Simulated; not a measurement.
GaP:

```
Ga P
1.0
     3.84172    0.00000    0.00000
    -1.92086    3.32703    0.00000
     0.00000    0.00000    6.33293
Ga P
2 2
Direct
  0.33333 0.66667 0.00005
  0.66667 0.33333 0.50005
  0.33333 0.66667 0.37395
  0.66667 0.33333 0.87395
```

Measurements of this composition are mostly on another form, of space group No. 216.

Program: an electronic-structure code. Alike in all runs: task band structure; potentials or basis built-in PAW; no spin polarisation; cell as given; k mesh 8 × 8 × 4; cutoff (eV) 420; smearing fermi-dirac 0.05 eV.

Order these runs on this cell by their pressure, lowest first.
A. level BLYP
B. level PBE
C. level revPBE

B (2.5 GPa), C (4.0 GPa), A (6.3 GPa).

Caveats: the PAW data sets come from PBE, with cores solved anew for the run's functional, which leaves a small shift of forces and pressure (some runs).

Time and hardware: 3 timed runs behind this (inputs of 4 atoms) needed 18 to 26 s of wall time each, on 2 threads of AMD EPYC (Zen 3). The hosts were shared, and the program was a development build.
